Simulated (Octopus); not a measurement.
**CsAu under changes of volume**

One of the cells (38.600 Å³/atom); the others are scaled copies at fixed shape and fractional positions:

```
Au Cs
1.0
     4.25800    0.00000    0.00000
     0.00000    4.25800    0.00000
     0.00000    0.00000    4.25800
Au Cs
1 1
Direct
  0.00000 0.00000 0.00000
  0.50000 0.50000 0.50000
```

```yaml
Program: Octopus 16.4
Functional: PBEsol
Potentials_or_basis: pseudodojo_pbesol (PseudoDojo 0.4, PBEsol)
Grid_spacing: 0.122 Å
k_mesh: 6 × 6 × 6
Occupations: fermi-dirac, width 0.05 eV
Spin: no spin polarisation
```

```tsv
volume (Å³/atom)	energy over the lowest point (meV/atom)	gap on the mesh (eV)
36.284	0.00	0.81
37.056	1.94	0.84
37.828	5.05	0.87
38.600	9.61	0.90
39.372	?	?
40.144	20.86	0.96
40.916	27.24	0.98
```

What does the run at 39.372 Å³/atom give?

Energy over the lowest point 14.39 meV/atom; gap on the mesh 0.93 eV.

Worked out: A Birch-Murnaghan fit of order 3 (a polynomial in V^(-2/3)) to the other rows has its minimum at 35.89 Å³/atom, just outside them, with B0 = V·E''(V) = 19.7 GPa (rough, since the energies scatter). It gives 14.89 meV/atom at 39.372 Å³/atom, against the run's 14.39. A straight line through the other rows of the gap, of slope 1.44 eV per unit of ln V, gives 0.93 eV, against the run's 0.93.

Energies are extrapolated to zero smearing.

Caveats: spin-orbit coupling is left out, which moves the levels of the heavy elements.

A mesh can miss the band edges.

Run times: 7 timed runs behind this (PBEsol equation of state; inputs of 2 atoms) took 5.7 to 6.4 min of wall time each (median 6 min), on one thread of Arm Neoverse V1. Launch command: `OMP_NUM_THREADS=1 octopus > out.log`. The hosts were shared with other jobs.
